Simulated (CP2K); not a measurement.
HfTaCN:

```
CELL_PARAMETERS angstrom
5.55373 0.00000 0.00000
4.63534 3.05902 0.00000
4.63534 1.39165 2.72414
ATOMIC_POSITIONS crystal
Ta 0.25366 0.25366 0.25366
Hf 0.74708 0.74708 0.74708
N 0.50174 0.50174 0.50174
C 0.99753 0.99753 0.99753
```

The cell comes from a database or a generator and needn't be the stable form of this composition.

Base run:

- Program: CP2K 2026.2
- Functional: TASK
- Potentials or basis: POTENTIAL_UZH Ta GTH-SCAN-q13, Hf GTH-SCAN-q12, N GTH-SCAN-q5, C GTH-SCAN-q4; TZVP-MOLOPT-SCAN-GTH basis
- Density cutoff: 9184 eV
- k mesh: 10 × 10 × 10
- Occupations: fermi-dirac, width 0.01 eV
- Spin: no spin polarisation

Its results: band gap on the k mesh none (metal or under the smearing width); pressure -2.7 GPa; largest force 0.394 eV/Å.

Question: The run is repeated on the same cell with these changes: functional from TASK to r2SCAN; occupations from fermi-dirac, width 0.01 eV to fermi-dirac, width 0.05 eV. What comes out?

Answer: Band gap on the k mesh none (metal or under the smearing width); pressure -9.1 GPa; largest force 0.155 eV/Å.

Caveats: spin-orbit coupling is left out, which moves the levels of the heavy elements; the basis of atomic orbitals isn't converged, which shifts pressures, moduli and gaps; the potentials were made for another functional, which shifts forces and pressure (some runs).

Wall time of the runs with 4 atoms in the input: r2SCAN band structure, 4.8 min; TASK band structure, 5.5 min. They ran on 3 MPI ranks of Arm Neoverse V1. Launch command: `OMP_NUM_THREADS=1 mpirun -n 3 cp2k.psmp -i hftacn_bands.inp -o hftacn_bands.out`. Each time covers all that its run computed. The hosts were shared with other jobs.
